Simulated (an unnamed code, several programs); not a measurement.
RbAsF6 (R-3) from a database of computed structures, relaxed with r2SCAN in the unnamed code (plane waves, PAW): space group R-3 (No. 148), trigonal; conventional cell a = 7.462 Å, c = 7.485 Å, 15.04 Å³ an atom. Rb has 12 F at 2.96–3.07 Å; As has 6 F at 1.74 Å; F has 1 As at 1.74 Å and 2 Rb at 2.96–3.07 Å. The cell was then scaled with its shape and fractional coordinates held, which makes it stiffer than a relaxed compression. No spin polarisation and no zero-point or thermal motion.

```csv
V (Å³/atom),E (meV/atom)
14.138,17.59
14.589,4.09
15.040,0.00
15.942,14.30
```

**Question.** Pass a cubic E = c₀ + c₁u + c₂u² + c₃u³, with u = V − 14.927 Å³, through these points.

**Answer.** c₀ = 0.22, c₁ = -4.228, c₂ = 20.483, c₃ = -2.6117 (meV and Å³).

**Question.** Where is the minimum, and what bulk modulus follows?

**Answer.** dE/du = 0 at u = +0.105, so V₀ = 15.03 Å³. B = V₀ d²E/dV² = 15.03 × (2c₂ + 6c₃u) = 15.03 × 39.316 = 591 meV/Å³, and 1 meV/Å³ is 0.16022 GPa: 95 GPa. A third-order Birch-Murnaghan fit to all five points gives 15.03 Å³ and 94 GPa.

**Question.** Predict the energy and the pressure at the withheld volume, 15.491 Å³.

**Answer.** With u = +0.564: E ≈ 3.88 meV and P = −dE/dV ≈ -2.63 GPa. The run gives 3.82 meV and, from its stress, -2.61 GPa.

Time and hardware: 5 of the runs behind this (r2SCAN single point; inputs of 8 atoms) took 4.3 to 4.9 s of wall time each (median 4.7 s), on 2 threads of Arm Neoverse V2. Launch command: `dft run input.yaml --threads 2 --pin off --max-ram 3686MiB --backend cpu --events-out ev --progress --plain --runs-dir out`. The hosts were shared, so the times are rough. The unnamed code was a development build.
